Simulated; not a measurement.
## Questions on the electronic state of Fe$_{3}$Si

We look at Fe$_{3}$Si: an experimental structure (space group Fm-3m), with 4 atoms per cell. Source: COD entry 9015475; it may be a high-temperature, high-pressure or metastable form.

```yaml
crystal:
  lattice:
    - [0.00000, 2.83100, 2.83100]
    - [2.83100, 0.00000, 2.83100]
    - [2.83100, 2.83100, 0.00000]
  atoms:
    - { symbol: Fe, position: [0.50000, 0.50000, 0.50000] }
    - { symbol: Fe, position: [0.25000, 0.25000, 0.25000] }
    - { symbol: Fe, position: [0.75000, 0.75000, 0.75000] }
    - { symbol: Si, position: [0.00000, 0.00000, 0.00000] }
```

Site labels below count the atoms in this order, from 1.

These are results of an electronic-structure code, DFT, PBE, PAW, plane waves, scalar-relativistic, not measurements.

```yaml
Plane-wave_cutoff: 420 eV
k-point_mesh: 7×7×7 (Γ-centred)
Occupations: Fermi–Dirac smearing, 0.05 eV
```

The total moment includes the space between the atomic spheres.

Only collinear orders within this cell were tried; the true ground state may need a larger cell.

**Question.** Which state comes out lowest among 14 converged runs with various starts and settings? Give the order, the site moments and the gap.

**Answer.** Ferromagnetic, site moments Fe1 2.56, Fe2 1.38, Fe3 1.38 μB, total 5.13 μB per cell, no gap on the k-mesh.

**Question.** What is the energy gained by magnetism, per atom?

**Answer.** 281 meV/atom (1.12 eV per cell); the unpolarised solution has no gap on the mesh and a pressure of -15.1 GPa against -6.6 GPa.

Run times: of two timed runs behind this (inputs of 4 atoms), the shorter needed 1.1 s of wall time and the longer 12 s, on 2 threads of Arm Neoverse V1. Launch command: `dft run input.yaml --threads 2 --pin off --max-ram 5120MiB --backend cpu --events-out ev --progress --plain --runs-dir out`. The hosts were shared, so the times are rough. The program was a development build.
